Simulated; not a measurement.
# HfPd (Pm-3m): a series of runs, part 2 of 2

Earlier steps stand in the parts before.

### Step 4. Single point, PBE

input.yaml

```yaml
crystal:
  lattice:
    - [3.30558441, 0.0, 0.0]
    - [0.0, 3.30558441, 0.0]
    - [0.0, 0.0, 3.30558441]
  atoms:
    - { symbol: Hf, position: [0.0, 0.0, 0.0] }
    - { symbol: Pd, position: [0.5, 0.5, 0.5] }
hamiltonian:
  xc: pbe
  pseudopotentials: { kind: paw }
kpoints:
  mp_grid: { grid: [8, 8, 8] }
scf:
  occupations: { method: gaussian, width: 0.012 }
output:
  forces: true
  stress: true
  eigenvalues: true
```

Potentials or basis: built-in PAW.

Command:

```sh
$ dft run input.yaml --threads 2 --pin off --max-ram 5632MiB --backend cpu --events-out ev --progress --plain --runs-dir out
```

Log:

```text
Warning: RAYON_NUM_THREADS=2 ignored (pool sized by the plan → 2); use --threads N
Engine: dft, x86_64-unknown-linux-gnu
Pseudopotentials: kind: paw
Pseudopotential: Hf, paw, valence charge 26, recommended cutoff 420 eV (normal), Hf.paw
Pseudopotential: Pd, paw, valence charge 18, recommended cutoff 420 eV (normal), Pd.paw
Functional definition: PBE
  parameter kappa = 0.804
  parameter beta = 0.06672455060314922
  exchange = pbe_x(kappa = kappa, mu = beta*pi^2/3)
  correlation = pbe_c(beta = beta)
Crystal: 2 atoms, lattice volume = 36.120 Å³
Basis set: ecut = 420 eV, 739 PW (Γ), exchange–correlation on 48×48×48 points (8 copies of the dense FFT grid, shifted against one another)
Bands: 27, of which v1, the nominal top of the filled ones, is band 22 counted from 1 (21 counted from 0)
Symmetry: 48 space group operations
Space group: Pm-3m (ITA 221), of the structure as read, at distance tolerance 3.3e-5 Å
k-points: 35 of 512
Non-local potential: Hf, projectors of the file, l = 0: 3, l = 1: 2, l = 2: 2, l = 3: 3
Non-local potential: Pd, projectors of the file, l = 0: 2, l = 1: 2, l = 2: 2, l = 3: 1
PAW form: soft (Blöchl's): semilocal exchange-correlation on the pseudo side does not see the compensation charge
PAW one-centre angular grid: Hf, 590 points (default); XC on 64 Gauss nodes
PAW one-centre angular grid: Pd, 590 points (default); XC on 64 Gauss nodes
Initial density: superposition of atomic densities (neutral atoms: chi_scale 0, normalization atom), corrected by the library's trained network
Initial wavefunctions: pseudopotential atomic-orbital guess
Functional: x = pbe(κ = 0.804, μ = 0.2195149727645171), c = pbe(β = 0.06672455060314922)
SCF iter   1: F=—  HF=-22695.420588 eV  |F-HF|=—  |Δ(HF+E_count)|=         —  Δρ=3.14e-3  dr2=6.37e-3  ethr=1.77e-3  ⟨swp⟩=5.9  Hψ=3688  notcnv=0
preconditioner: auto → Resta (q_TF=auto, 2.820 Å⁻¹)  ε∞=6.7  [insulator: Δε(μ)=0.028 eV  Ē_g=15.114 eV  σ=0.012 eV  W_gap=0.66  n_scr=18 (ndim 8)  ℏωp=36.0 eV  f_vac=0.000  D(μ)=2.05/eV (n_scr^D=18)  ε∞_Penn≈6.7]
SCF iter   2: F=—  HF=-22695.420322 eV  |F-HF|=—  |Δ(HF+E_count)|=   2.65e-4  Δρ=1.63e-3  dr2=1.79e-3  ethr=1.45e-5  ⟨swp⟩=2.2  Hψ=1504  notcnv=0  defer=20
SCF iter   3: F=—  HF=-22695.420034 eV  |F-HF|=—  |Δ(HF+E_count)|=   2.89e-4  Δρ=3.14e-4  dr2=7.22e-5  ethr=4.08e-6  ⟨swp⟩=2.1  Hψ=1358  notcnv=0  defer=20
SCF iter   4: F=—  HF=-22695.420035 eV  |F-HF|=—  |Δ(HF+E_count)|=   1.10e-6  Δρ=1.91e-4  dr2=6.67e-6  ethr=1.64e-7  ⟨swp⟩=2.0  Hψ=1632  notcnv=0  defer=20
SCF iter   5: F=—  HF=-22695.420027 eV  |F-HF|=—  |Δ(HF+E_count)|=   7.63e-6  Δρ=5.91e-5  dr2=5.31e-7  ethr=1.51e-8  ⟨swp⟩=2.3  Hψ=1538  notcnv=0  defer=20
SCF iter   6: F=-22695.420028 eV  HF=-22695.420028 eV  |F-HF|=1.25e-8  |Δ(HF+E_count)|=   2.10e-7  Δρ=6.86e-6  dr2=1.09e-8  ethr=2.27e-10  ⟨swp⟩=6.6  Hψ=4050  notcnv=0
SCF 1 converged in 6 iterations: F = -22695.420028 eV  dr2 = 1.09e-8
SCF converged after 6 iterations
Free energy (F): -22695.420028 eV
Harris-Foulkes:  -22695.420028 eV  (|F-HF|=1.25e-8)
Internal energy: -22695.419874 eV  (E = F + TS)
E sigma→0 (E₀):  -22695.419951 eV
Entropy (-TS):   -0.000153 eV (-0.077 meV/atom)
Fermi energy:    20.986017 eV
--- Per-component energies (eV) ---
  E_band       = -81.599509
  E_kinetic    = 937.700314
  E_local      = -6679.495559  (includes V_loc(G=0)·N_el)
  E_nonlocal   = -1029.401329
  E_hartree    = 3037.501999
  E_xc         = -469.948067
  E_vxc        = -479.368772  (∫ρ·V_xc dr)
  E_paw        = -10677.028316  (= ΣΔE_a)
  E_vpaw       = 1093.959822  (= ΣTr[D̂ρ^β])
  E_aug_tail   = 0.000170  (compensation charges beyond the density's cutoff)
  E_ewald      = -7814.749086
  E_smearing   = -0.000153  (= −TS)
  E_closure    = -0.000000  (closes the sum)
  Σ components = -22695.420028   (vs F -22695.420028, Δ=0.00e0)
--- Forces (eV/Å), atoms counted from 1 ---
  atom   1  Hf    -0.00000000     0.00000000    -0.00000000
  atom   2  Pd     0.00000000    -0.00000000     0.00000000
  max |Σ_I F_I| component: 1.08e-28 eV/Å
--- Stress (GPa, compression-positive) ---
        3.946322       0.000000       0.000000
        0.000000       3.946322       0.000000
        0.000000       0.000000       3.946322
  P = ⅓ Tr σ = 3.9463 GPa (39.463 kbar)
--- Band table (eV; the first three rows and the last of 35) ---
  k-point 0: bands = ["-64.0172", "-41.4260", "-29.7252", "-29.7252", "-29.7252", "-9.9425", "-9.9425", "-9.9425", "8.6309", "8.6309", "8.6309", "8.6357", "8.6357", "8.6357", "8.6543", "13.1122", "15.8671", "15.8671", "17.8839", "17.8839", "17.8839", "21.8797", "21.8797", "25.5932", "25.5932", "25.5932", "28.4042"]
  k-point 1: bands = ["-64.0171", "-41.4244", "-29.7288", "-29.7248", "-29.7248", "-9.9873", "-9.9399", "-9.9399", "8.6285", "8.6308", "8.6319", "8.6319", "8.6371", "8.6371", "8.6526", "13.4166", "15.9850", "16.0426", "17.8558", "17.8558", "17.9342", "21.6642", "21.9378", "24.6721", "24.6721", "25.4773", "27.4490"]
  k-point 2: bands = ["-64.0166", "-41.4206", "-29.7376", "-29.7238", "-29.7238", "-10.0940", "-9.9338", "-9.9338", "8.6196", "8.6228", "8.6315", "8.6315", "8.6432", "8.6432", "8.6485", "14.2686", "16.3065", "16.4616", "17.7953", "17.7953", "18.0607", "21.1109", "21.7840", "23.3945", "23.3945", "25.1962", "26.1553"]
  k-point 34: bands = ["-64.0134", "-41.3920", "-29.7471", "-29.7471", "-29.7471", "-10.1760", "-10.1760", "-10.1760", "8.6224", "8.6224", "8.6224", "8.6327", "8.6517", "8.6517", "8.6517", "16.9653", "16.9653", "16.9653", "18.9451", "18.9451", "18.9844", "18.9844", "18.9844", "26.0063", "26.5765", "26.5765", "28.8363"]
```

Wall time 0.47 s (2 threads of AMD EPYC 9R45 (Zen 5), shared host); peak memory 0.4 GiB.

Results:

* Free energy: -22695.4200 eV
* Pressure: 3.9 GPa
* Band gap on the k mesh: none (metal or under the smearing width)

Spin-orbit coupling is left out, which matters for the levels of Hf.

### Step 5. Relaxation of cell and atoms, revPBE+D3(BJ)

Edit input.yaml of step 4 so:

```diff
@@ -9,4 +9,5 @@
 hamiltonian:
-  xc: pbe
+  xc: revpbe
   pseudopotentials: { kind: paw }
+  dispersion: d3bj
 kpoints:
@@ -14,3 +15,3 @@
 scf:
-  occupations: { method: gaussian, width: 0.012 }
+  occupations: { method: fermi_dirac, width: 0.05 }
 output:
@@ -18,2 +19,5 @@
   stress: true
-  eigenvalues: true
+relax:
+  f_tol: 0.01
+  max_steps: 40
+  cell: { stress_tol: 0.05 }
```

Command:

```sh
$ dft run input.yaml --threads 2 --pin off --max-ram 5632MiB --backend cpu --events-out ev --progress --plain --runs-dir out
```

Wall time 5.5 s (2 threads of Intel Xeon Platinum 8175M at 2.50GHz (Skylake/Cascade Lake), shared host); peak memory 0.38 GiB.

The run converged. Its results:

| Item | Value |
| --- | --- |
| Free energy | -22711.7585 eV |
| Relaxed volume | 17.70 Å³/atom |
| Relaxed cell | a = 3.284 Å, b = 3.284 Å, c = 3.284 Å, α = 90.00°, β = 90.00°, γ = 90.00° |
| Space group after relaxing (to 0.05 Å) | Pm-3m (No. 221) |
| Energy gained by relaxing | 3.5 meV/atom |
| Ionic steps | 4 |
| Pressure after relaxing | 0.0 GPa |

Step by step:
```tsv
step	energy change (eV)	largest force (eV/Å)	volume (Å³)
1	0.0000	0.0000	36.12
2	-0.0073	0.0000	35.46
3	-0.0074	0.0000	35.41
4	-0.0071	0.0000	35.41
```

Final structure:
```yaml
crystal:
  lattice:
    - [3.28371, 0.00000, 0.00000]
    - [0.00000, 3.28371, 0.00000]
    - [0.00000, 0.00000, 3.28371]
  atoms:
    - { symbol: Hf, position: [0.00000, 0.00000, 0.00000] }
    - { symbol: Pd, position: [0.50000, 0.50000, 0.50000] }
```

Caveat: the plane-wave basis is chosen anew once the cell has moved, so the energies of steps on either side of that aren't comparable; the PAW data sets come from PBE, with cores solved anew for the run's functional, which leaves a small shift of forces and pressure. Spin-orbit coupling is left out, which matters for the levels of Hf.

### Step 6. Relaxation of cell and atoms, revPBE+D4

Edit input.yaml of step 5 so:

```diff
@@ -11,3 +11,3 @@
   pseudopotentials: { kind: paw }
-  dispersion: d3bj
+  dispersion: d4
 kpoints:
@@ -19,2 +19,6 @@
   stress: true
+  write_density: true
+  write_potential: true
+  elf: true
+  volumetric_format: npy
 relax:
```

Potentials or basis: built-in PAW.

Command:

```sh
$ dft run input.yaml --threads 2 --pin off --max-ram 5632MiB --backend cpu --events-out ev --progress --plain --runs-dir out
```

Run time: 6.1 s. Hardware: 2 threads of Intel Xeon Platinum 8175M at 2.50GHz (Skylake/Cascade Lake), shared host; peak memory 0.39 GiB.

It converged, with:

* Free energy: -22710.7057 eV
* Relaxed volume: 18.29 Å³/atom
* Relaxed cell: a = 3.319 Å, b = 3.319 Å, c = 3.319 Å, α = 90.00°, β = 90.00°, γ = 90.00°
* Space group after relaxing (to 0.05 Å): Pm-3m (No. 221)
* Energy gained by relaxing: 1.4 meV/atom
* Ionic steps: 4
* Pressure after relaxing: 0.0 GPa
* Band gap on the k mesh: none (metal or under the smearing width)

Step by step:
```tsv
step	energy change (eV)	largest force (eV/Å)	volume (Å³)
1	0.0000	0.0000	36.12
2	-0.0025	0.0000	36.59
3	-0.0025	0.0000	36.57
4	-0.0027	0.0000	36.57
```

Final structure:
```cif
data_structure
_symmetry_space_group_name_H-M 'P 1'
_symmetry_Int_Tables_number 1
_cell_length_a 3.3193
_cell_length_b 3.3193
_cell_length_c 3.3193
_cell_angle_alpha 90.000
_cell_angle_beta 90.000
_cell_angle_gamma 90.000
_cell_volume 36.57
loop_
_atom_site_label
_atom_site_type_symbol
_atom_site_fract_x
_atom_site_fract_y
_atom_site_fract_z
_atom_site_occupancy
Hf1 Hf 0.00000 0.00000 0.00000 1
Pd1 Pd 0.50000 0.50000 0.50000 1
```

Levels at points of the mesh, in eV from the Fermi level:
```csv
k point,band 19,band 20,band 21,band 22,band 23,band 24,band 25,band 26
"(0.00, 0.00, 0.00)",-3.13,-3.13,-3.13,0.83,0.83,4.49,4.49,4.49
"(0.00, 0.00, -0.50)",-3.29,-3.29,-2.77,-0.90,-0.81,1.17,1.17,3.72
"(0.00, -0.50, -0.50)",-4.02,-2.13,-1.02,0.52,0.52,1.40,3.93,3.93
"(-0.50, -0.50, -0.50)",-2.09,-2.09,-2.01,-2.01,-2.01,4.93,5.47,5.47
```

Caveat: the plane-wave basis is chosen anew once the cell has moved, so the energies of steps on either side of that aren't comparable; pairwise dispersion overbinds metals, which lowers pressure and volume; the PAW data sets come from PBE, with cores solved anew for the run's functional, which leaves a small shift of forces and pressure. Spin-orbit coupling is left out, which matters for the levels of Hf.

### Step 7. Summary

```tsv
task	level	cell	smearing	gap on the mesh (eV)	pressure (GPa)	relaxed volume (Å³/atom)
relaxation of cell and atoms	revPBE	relaxed	fermi-dirac 0.05 eV	-	0.0	18.82
relaxation of cell and atoms	BLYP	relaxed	fermi-dirac 0.05 eV	none	0.0	19.22
single point	PBE	as given	gaussian 0.012 eV	none	3.9	-
relaxation of cell and atoms	revPBE+D3(BJ)	relaxed	fermi-dirac 0.05 eV	-	0.0	17.70
relaxation of cell and atoms	revPBE+D4	relaxed	fermi-dirac 0.05 eV	none	0.0	18.29
```

Alike in all rows: potentials or basis built-in PAW; no spin polarisation; k mesh 8 × 8 × 8; cutoff (eV) 420.

Caveats: the plane-wave basis is chosen anew once the cell has moved, so the energies of steps on either side of that aren't comparable (some runs); the PAW data sets come from PBE, with cores solved anew for the run's functional, which leaves a small shift of forces and pressure (some runs); pairwise dispersion overbinds metals, which lowers pressure and volume (some runs).

Total energies depend on the potentials used, so only differences within one code and one set of settings carry meaning.
